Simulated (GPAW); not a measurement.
# HfO2 (Fm-3m) in GPAW: notebook, part 2 of 2

GPAW 26.7.0.

### Step 4. Equation of state, PBE+D3(BJ)

File run.py:

```python
from ase.calculators.mixing import SumCalculator
from ase.eos import EquationOfState
from ase.io import Trajectory, read
from ase.units import GPa
from dftd3.ase import DFTD3
from gpaw import GPAW, PW

atoms = read('HfO2.cif')

traj = Trajectory('eos.traj', 'w')
volumes, energies = [], []
for x in [0.94, 0.96, 0.98, 1.0, 1.02, 1.04, 1.06]:
    a = atoms.copy()
    a.set_cell(atoms.cell * x**(1 / 3), scale_atoms=True)
    calc = GPAW(mode=PW(800),
                xc='PBE',
                kpts={'size': (7, 7, 7), 'gamma': True},
                occupations={'name': 'fermi-dirac', 'width': 0.05},
                nbands=24,
                convergence={'density': 1e-05, 'energy': 1e-05},
                maxiter=150,
                txt=f'eos-{x:.2f}.txt')
    a.calc = SumCalculator([calc, DFTD3(method='pbe', damping='d3bj')])
    energies.append(a.get_potential_energy())
    volumes.append(a.get_volume())
    p = -a.get_stress()[:3].mean() / GPa
    calc.write(f'eos-{x:.2f}.gpw')
    traj.write(a)
    print(f'{x:.2f} {volumes[-1]:10.4f} A^3 {energies[-1]:14.6f} eV {p:9.3f} GPa', flush=True)

v0, e0, B = EquationOfState(volumes, energies, eos='birchmurnaghan').fit()
print(f'V0 = {v0:.4f} A^3, E0 = {e0:.6f} eV, B0 = {B / GPa:.2f} GPa')
```

File HfO2.cif:

```cif
data_HfO2
_cell_length_a 3.61685119
_cell_length_b 3.61685119
_cell_length_c 3.61685119
_cell_angle_alpha 60.00000000
_cell_angle_beta 60.00000000
_cell_angle_gamma 60.00000000
_space_group_name_H-M_alt 'P1'
_space_group_name_Hall 'P 1'
_space_group_IT_number 1
loop_
_space_group_symop_operation_xyz
'x,y,z'
loop_
_atom_site_label
_atom_site_type_symbol
_atom_site_symmetry_multiplicity
_atom_site_Wyckoff_symbol
_atom_site_fract_x
_atom_site_fract_y
_atom_site_fract_z
_atom_site_occupancy
Hf1 Hf 1 a 0.0000000000 0.0000000000 0.0000000000 1
O1 O 1 a 0.7500000000 0.7500000000 0.7500000000 1
O2 O 1 a 0.2500000000 0.2500000000 0.2500000000 1
```

Potentials or basis: GPAW PAW data sets (gpaw-data 1.2.1), pw.

Launch:

```bash
$ OMP_NUM_THREADS=1 python run.py
```

Log:

```text
__  _  _
 | _ |_)|_||  |
 |__||  | ||/\| - 26.7.0

Input parameters:
  mode=PW(ecut=800.0),
  convergence={'density': 1e-05, 'energy': 1e-05},
  kpts=MonkhorstPack(size=(7, 7, 7), gamma=True),
  maxiter=150,
  nbands=24,
  occupations=Occupations(name='fermi-dirac', width=0.05),
  xc=XC(name='PBE')

Diagonalizing LCAO Hamiltonian
Converting LCAO to pw mode

                      O

            O
       Hf

Atoms  # Å, Bohr magnetons
|   | symbol |        x |        y |        z |    initial magnetic moments |
|---|--------|----------|----------|----------|-----------------------------|
| 0 |     Hf | 0.000000 | 0.000000 | 0.000000 | ( 0.0000,  0.0000,  0.0000) |
| 1 |      O | 5.314526 | 3.068343 | 2.169646 | ( 0.0000,  0.0000,  0.0000) |
| 2 |      O | 1.771509 | 1.022781 | 0.723215 | ( 0.0000,  0.0000,  0.0000) |

Unit cell  # Å
| periodic |        x |        y |        z |  lengths |    angles |
|----------|----------|----------|----------|----------|-----------|
|      yes | 3.543017 | 0.000000 | 0.000000 | 3.543017 | 60.000000 |
|      yes | 1.771509 | 3.068343 | 0.000000 | 3.543017 | 60.000000 |
|      yes | 1.771509 | 1.022781 | 2.892861 | 3.543017 | 60.000000 |

Number of symmetries: 48
Symmetry operations  # r_c * U_cc + t_c -> r_c
|    | kind |            matrix            |
|----|------|------------------------------|
|  0 |  σ   |  1, 0, 0,  1, 0,-1,  1,-1, 0 |
|  1 |  C2  |  1, 0, 0,  1,-1, 0,  1, 0,-1 |
|  2 |  E   |  1, 0, 0,  0, 1, 0,  0, 0, 1 |
|  3 |  σ   |  1, 0, 0,  0, 0, 1,  0, 1, 0 |
|  4 |  C4  |  1, 0,-1,  1, 0, 0,  1,-1, 0 |
|  5 |  S6  |  1, 0,-1,  1,-1, 0,  1, 0, 0 |
|  6 |  σ   |  1, 0,-1,  0, 1,-1,  0, 0,-1 |
|  7 |  C3  |  1, 0,-1,  0, 0,-1,  0, 1,-1 |
|  8 |  S6  |  1,-1, 0,  1, 0, 0,  1, 0,-1 |
|  9 |  C4  |  1,-1, 0,  1, 0,-1,  1, 0, 0 |
| 10 |  C3  |  1,-1, 0,  0,-1, 1,  0,-1, 0 |
| 11 |  σ   |  1,-1, 0,  0,-1, 0,  0,-1, 1 |
| 12 |  σ   |  0, 1, 0,  1, 0, 0,  0, 0, 1 |
| 13 |  C4  |  0, 1, 0,  0, 1,-1, -1, 1, 0 |
| 14 |  C3  |  0, 1, 0,  0, 0, 1,  1, 0, 0 |
| 15 |  S6  |  0, 1, 0, -1, 1, 0,  0, 1,-1 |
| 16 |  C2  |  0, 1,-1,  1, 0,-1,  0, 0,-1 |
| 17 |  σ   |  0, 1,-1,  0, 1, 0, -1, 1, 0 |
| 18 |  S4  |  0, 1,-1,  0, 0,-1,  1, 0,-1 |
| 19 |  C4  |  0, 1,-1, -1, 1, 0,  0, 1, 0 |
| 20 |  C3  |  0, 0, 1,  1, 0, 0,  0, 1, 0 |
| 21 |  σ   |  0, 0, 1,  0, 1, 0,  1, 0, 0 |
| 22 |  S6  |  0, 0, 1,  0,-1, 1, -1, 0, 1 |
| 23 |  C4  |  0, 0, 1, -1, 0, 1,  0,-1, 1 |
| 24 |  S4  |  0, 0,-1,  1, 0,-1,  0, 1,-1 |
| 25 |  C3  |  0, 0,-1,  0, 1,-1,  1, 0,-1 |
| 26 |  C2  |  0, 0,-1,  0,-1, 0, -1, 0, 0 |
| 27 |  S6  |  0, 0,-1, -1, 0, 0,  0,-1, 0 |
| 28 |  S4  |  0,-1, 1,  1,-1, 0,  0,-1, 0 |
| 29 |  C4  |  0,-1, 1,  0, 0, 1, -1, 0, 1 |
| 30 |  C2  |  0,-1, 1,  0,-1, 0,  1,-1, 0 |
| 31 |  σ   |  0,-1, 1, -1, 0, 1,  0, 0, 1 |
| 32 |  C3  |  0,-1, 0,  1,-1, 0,  0,-1, 1 |
| 33 |  S6  |  0,-1, 0,  0, 0,-1, -1, 0, 0 |
| 34 |  S4  |  0,-1, 0,  0,-1, 1,  1,-1, 0 |
| 35 |  C2  |  0,-1, 0, -1, 0, 0,  0, 0,-1 |
| 36 |  C2  | -1, 1, 0,  0, 1, 0,  0, 1,-1 |
| 37 |  S6  | -1, 1, 0,  0, 1,-1,  0, 1, 0 |
| 38 |  S4  | -1, 1, 0, -1, 0, 1, -1, 0, 0 |
| 39 |  C3  | -1, 1, 0, -1, 0, 0, -1, 0, 1 |
| 40 |  S6  | -1, 0, 1,  0, 0, 1,  0,-1, 1 |
| 41 |  C2  | -1, 0, 1,  0,-1, 1,  0, 0, 1 |
| 42 |  C3  | -1, 0, 1, -1, 1, 0, -1, 0, 0 |
| 43 |  S4  | -1, 0, 1, -1, 0, 0, -1, 1, 0 |
| 44 |  C2  | -1, 0, 0,  0, 0,-1,  0,-1, 0 |
| 45 |  i   | -1, 0, 0,  0,-1, 0,  0, 0,-1 |
| 46 |  σ   | -1, 0, 0, -1, 1, 0, -1, 0, 1 |
| 47 |  C2  | -1, 0, 0, -1, 0, 1, -1, 1, 0 |

BZ-sampling:
  Number of BZ points: 343
  Number of IBZ points: 20

  Monkhorst-Pack size: [7, 7, 7]
  Monkhorst-Pack shift: [0, 0, 0]

K-points  # in reciprocal-cell coordinates
|     |                                coordinates |     weight |
|-----|--------------------------------------------|------------|
|   0 | (  0.00000000,   0.00000000,   0.00000000) | 0.00291545 |
|   1 | (  0.14285714,   0.14285714,   0.00000000) | 0.01749271 |
|   2 | (  0.14285714,   0.14285714,   0.14285714) | 0.02332362 |
|   3 | (  0.28571429,   0.14285714,   0.14285714) | 0.03498542 |
|   4 | (  0.28571429,   0.28571429,   0.00000000) | 0.01749271 |
|   5 | (  0.28571429,   0.28571429,   0.14285714) | 0.06997085 |
|   6 | (  0.28571429,   0.28571429,   0.28571429) | 0.02332362 |
|   7 | (  0.42857143,  -0.28571429,  -0.28571429) | 0.03498542 |
|   8 | (  0.42857143,   0.28571429,  -0.42857143) | 0.13994169 |
|   9 | (  0.42857143,   0.28571429,  -0.28571429) | 0.06997085 |
| ... |                                            |            |
|  19 | (  0.42857143,   0.42857143,   0.42857143) | 0.02332362 |

Plane wave coefficients: 1639
Cutoff: 800.0 eV

Spin-components: 1 (collinear spins)
Bands:           24
Projectors:      16
Spin-degeneracy: 2
Datatype:        complex128

Parallelization:
  kpt:    1
  domain: 1
  band:   1

Density:
  Valence electrons: 24.0
  Components: 1
  Grid points: [24 24 24]
  Charge: 0.0  # |e|

Potential:
  Grid points: [24 24 24]

species:
  Hf:
    name:    Hafnium
    Z:       72.0
    valence: 12
    core:    60
    charge:  0.0  # [|e|]
    compensation charges:
      type: gauss
      rc: 0.41  # [Å]
      lmax: 2
    cutoffs:
      filter: 2.36  # [Å]
      core: 4.02  # [Å]
    projectors
    | kind |    occ | energy [eV] | rcut [Å] |
    |------|--------|-------------|----------|
    |   5s |  2.000 |     -66.831 |    1.397 |
    |   6s |  2.000 |      -5.097 |    1.397 |
    |   5p |  6.000 |     -35.599 |    1.307 |
    |   6p |  0.000 |      -1.401 |    1.307 |
    |   5d |  2.000 |      -2.699 |    1.334 |
    |    d |        |      24.513 |    1.334 |

    Using partial waves for Hf as LCAO basis

  O:
    name:    Oxygen
    Z:       8.0
    valence: 6
    core:    2
    charge:  0.0  # [|e|]
    compensation charges:
      type: gauss
      rc: 0.21  # [Å]
      lmax: 2
    cutoffs:
      filter: 1.17  # [Å]
      core: 0.83  # [Å]
    projectors
    | kind |    occ | energy [eV] | rcut [Å] |
    |------|--------|-------------|----------|
    |   2s |  2.000 |     -23.961 |    0.688 |
    |   2p |  4.000 |      -9.029 |    0.598 |
    |    s |        |       3.251 |    0.688 |
    |    p |        |      18.182 |    0.598 |
    |    d |        |       0.000 |    0.619 |

    Using partial waves for O as LCAO basis

Reference energy: -413967.819878  # eV

eigensolver:
  PPCG
  Converge bands: occupied
  niter=2

density mixing:
  MSR1-Mixer
  Pratt-step length: 0.05
  Maximum mixing coefficient: 0.75
  Old densities: 10
  SVD Regularization: 0.005
  Good broyden scale: 1.0
  Trust region scale: 1.0
  Backstep threshold: 4.0
  History deletion threshold: 6.0
  Fourier metric: weight=20.0, sigma=0.015

occupation numbers:
  Fermi-Dirac:
    width: 0.0500  # eV

poisson solver:
  ecut: 6400.0  # eV

xc functional:
  name: PBE with 2 nearest neighbor stencil

convergence criteria:
- Maximum integral of absolute [dens]ity change: 1e-05 electrons / valence electron
- Maximum [total energy] change in last 3 cyles: 1e-05 eV / valence electron
- Maximum integral of absolute [eigenst]ate change: 4e-08 eV^2 / valence electron
maximum number of iterations: 150

SCF iterations
|iter     | |      energy | eigst |  dens |
|---------|-|-------------|-------|-------|
|iter:   1| |  -32.131763 | +0.07 |       |
|iter:   2| |  -31.017081 | -2.16 | -0.81 |
|iter:   3| |  -28.043712 | -1.08 | -0.86 |
|iter:   4| |  -28.042864 | -2.71 | -1.47 |
|iter:   5| |  -28.053075 | -3.22 | -1.73 |
|iter:   6| |  -28.052888 | -5.20 | -2.87 |
|iter:   7| |  -28.052912c| -6.01 | -3.35 |
|iter:   8| |  -28.052915c| -7.07 | -3.84 |
|iter:   9| |  -28.052915c| -7.70c| -4.78 |
|iter:  10| |  -28.052915c| -8.52c| -5.47c|

Converged in 10 steps
Energy contributions relative to reference atoms: (reference = -413967.819878)

Energy contributions:
  Kinetic:          33.600638
  Coulomb:         -35.601084
  Zero:              0.332651
  External:          0.000000
  Xc:              -26.385120
  Entropy:          -0.000000
  Spinorbit:         0.000000
  ----------------------------
  Free energy:     -28.052915
  Extrapolated:    -28.052915

dipole moment: (-25.797370, -14.894118, -10.531732)  # |e|*Ang

Fermi level: 9.826
Eigenvalues  # (at kpt = [0.000, 0.000, 0.000])
| band index |      eig [eV] | occ [0-2] |
|------------|---------------|-----------|
|          0 |       -51.950 |     2.000 |
|        ... |               |           |
|          4 |       -10.020 |     2.000 |
|          5 |        -6.808 |     2.000 |
|          6 |         3.331 |     2.000 |
|          7 |         3.331 |     2.000 |
|          8 |         3.331 |     2.000 |
|          9 |         8.282 |     2.000 |
[... 8 lines left out ...]
|         18 |        23.399 |     0.000 |
|         19 |        23.399 |     0.000 |
|        ... |               |           |
|         23 |        34.355 |     0.000 |

Gap: 4.041 eV
Transition (v -> c):
  (s=0, k=15, n=11, [0.43, 0.43, -0.14]) -> (s=0, k=0, n=12, [0.00, 0.00, 0.00])
Direct/indirect transitions are different
Direct gap: 4.261 eV
Transition at: (s=0, k=15, n=11, [0.43, 0.43, -0.14])

Stress tensor  # eV/Ang^3
|         x |         y |         z |
|-----------|-----------|-----------|
| -0.088708 |  0.000000 |  0.000000 |
|  0.000000 | -0.088708 |  0.000000 |
|  0.000000 |  0.000000 | -0.088708 |

# Writing to eos-0.94.gpw (mode='')
```

What came out:

```yaml
Equilibrium_volume: 10.88 Å³/atom
Bulk_modulus: 261 GPa
Pressure_derivative_of_the_bulk_modulus: 4.4
```

Energy against volume, from the lowest point:
| volume (Å³/atom) | energy (meV/atom) |
| --- | --- |
| 10.483 | 12.12 |
| 10.706 | 1.99 |
| 10.929 | 0.00 |
| 11.152 | 5.26 |
| 11.375 | 17.02 |
| 11.598 | 34.58 |
| 11.821 | 57.42 |

### Step 5. The runs side by side

```tsv
level	V0 of scaled cells (Å³/atom)	B0 (GPa)
PBE+D4	10.89	259
r2SCAN	-	-
PBE+D3(BJ)	10.88	261
```

Alike in all rows: task equation of state; potentials or basis GPAW PAW data sets (gpaw-data 1.2.1), pw; no spin polarisation; cell as given; k mesh 7 × 7 × 7; cutoff (eV) 800; smearing fermi-dirac 0.05 eV.

Caveats: the PAW data sets were made with another functional, which shifts forces and pressure a little (some runs).

Absolute energies hang on the potentials; compare differences alone.
